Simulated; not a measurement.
SF6 on a (111) slab of Al (Fm-3m (No. 225)), 3 planes, outer planes Al (top) and Al (bottom), 1 a cell of 27.5 Å², relaxed and still whole (its atoms last):

```yaml
crystal:
  lattice:
    - [5.63242, 0.00000, 0.00000]
    - [-2.81621, 4.87782, 0.00000]
    - [0.00000, 0.00000, 25.75886]
  atoms:
    - { symbol: Al, position: [0.33333, 0.16667, 0.31057] }
    - { symbol: Al, position: [0.33333, 0.66667, 0.31057] }
    - { symbol: Al, position: [0.83333, 0.16667, 0.31057] }
    - { symbol: Al, position: [0.83333, 0.66667, 0.31057] }
    - { symbol: Al, position: [0.66663, 0.33325, 0.39968] }
    - { symbol: Al, position: [0.66664, 0.83334, 0.39968] }
    - { symbol: Al, position: [0.16665, 0.33330, 0.39966] }
    - { symbol: Al, position: [0.16669, 0.83333, 0.39969] }
    - { symbol: Al, position: [0.99996, 0.49998, 0.48880] }
    - { symbol: Al, position: [0.99996, 0.99990, 0.48881] }
    - { symbol: Al, position: [0.50005, 0.49998, 0.48876] }
    - { symbol: Al, position: [0.49998, 0.99995, 0.48894] }
    - { symbol: S, position: [0.17595, 0.33937, 0.65847] }
    - { symbol: F, position: [0.31753, 0.21186, 0.69391] }
    - { symbol: F, position: [0.03422, 0.46701, 0.62259] }
    - { symbol: F, position: [0.31452, 0.61269, 0.69279] }
    - { symbol: F, position: [0.03728, 0.06588, 0.62371] }
    - { symbol: F, position: [0.91367, 0.20884, 0.69575] }
    - { symbol: F, position: [0.43862, 0.47011, 0.62074] }
```

Theory: DFT PBE+D3(BJ), scalar-relativistic, plane waves, PAW. Settings: cutoff 420 eV, Γ-centred mesh 4×4×1 on the computed 19-atom cell, Gaussian smearing of 0.10 eV; no spin polarisation. The cell repeats along c with a dipole correction in the vacuum.

It binds with 0.26 eV a molecule against the clean slab and the free molecule (no zero-point or thermal terms); its shortest contact is F–Al 3.41 Å. Take first-order desorption with no barrier to adsorption, no reaction on the face and an assumed prefactor of 10^13 s⁻¹.

Q: How long does a molecule stay at 400 K?

A: τ = ν⁻¹·exp(E/k_BT) with k_BT = 0.0345 eV: E/k_BT = 7.5, so τ ≈ 2×10^-10 s. At about one hit a site a second (10⁻⁶ mbar) the coverage is near τ × 1 s⁻¹, so a layer needs more than atmospheric pressure.

Q: Where does its peak lie in a desorption experiment heated at 2 K/s?

A: The peak obeys E/(k_B·T_p²) = (ν/β)·exp(−E/k_BT_p). Solving gives T_p ≈ 99 K (E/k_BT_p = 30.4). An error of 0.1 eV in E moves it by about 38 K, and larger molecules have larger prefactors, which lowers it.

Q: Is this physisorption or chemisorption?

A: The tightest contact, F–Al 3.41 Å, is 1.92 times the sum of covalent radii, and deformation and lateral interaction add up to -0.08 eV; about 0.02 e cross the plane between them. This is physisorption.

Spin polarisation was left out, and a magnetic state may lie lower.

Wall time of the runs, where recorded: PBE+D3(BJ) cell relaxation, 2.6 s on 2 threads; PBE+D3(BJ) single point (3 runs, 7 to 19 atoms), 9.4 to 35 s each on 2 threads; PBE+D3(BJ) relaxation (5 runs, 7 to 19 atoms), 6.5 s to 12 min each on 2 to 4 threads. They ran on Arm Neoverse V1 or Intel Xeon 6975P-C (Granite Rapids). Launch command of the longest: `dft run input.yaml --threads 2 --pin off --max-ram 5120MiB --backend cpu --events-out ev --progress --plain --runs-dir out`. The times give a sense of scale, and aren't a controlled comparison. The hosts were shared with other jobs. The program was a development build.
